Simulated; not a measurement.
Convergence of C

```
C
1.0
     1.22803    0.70900    3.34701
    -1.22803    0.70900    3.34701
     0.00000   -1.41800    3.34701
C
2
Cartesian
  0.0000 0.0000 1.6467
  0.0000 0.0000 8.3943
```

Atom numbers follow the list: C1, C2.

The cell is COD entry 1200018, as deposited and not checked against the literature; nothing was relaxed. It is an old determination, and later ones may differ.

These are results of DFT, PBE, PAW with the program's default frozen-core files, scalar-relativistic, not measurements.

Sampling and basis: a Γ-centred 17×17×17 k mesh, Fermi–Dirac smearing of 0.03 eV, cutoff 420 eV, no spin polarisation. One setting is then changed at a time.

```tsv
k mesh	free energy less the base's (meV/atom)	P (GPa)	gap on the mesh (eV)	force C1 z (eV/Å)
17×17×17 (base)	0.0	4.33	0.390	0.872
5×5×5	?	4.43	?	0.875
8×8×8	-0.2	4.33	1.422	0.874
13×13×13	-0.1	4.34	0.649	0.874
24×24×24	-0.1	4.33	0.580	0.870
```

Problem. What belongs in the row "5×5×5", column "free energy less the base's (meV/atom)"?

Solution. 9.6.

Problem. Fill in "gap on the mesh (eV)" for the row "5×5×5".

Solution. 2.485.

Time and hardware: 5 timed runs behind this (inputs of 2 atoms) needed 0.84 to 40 s of wall time each (median 3 s), on one thread of Arm Neoverse V1 (where recorded). Some hosts were shared, so the times are rough. The program was a development build.
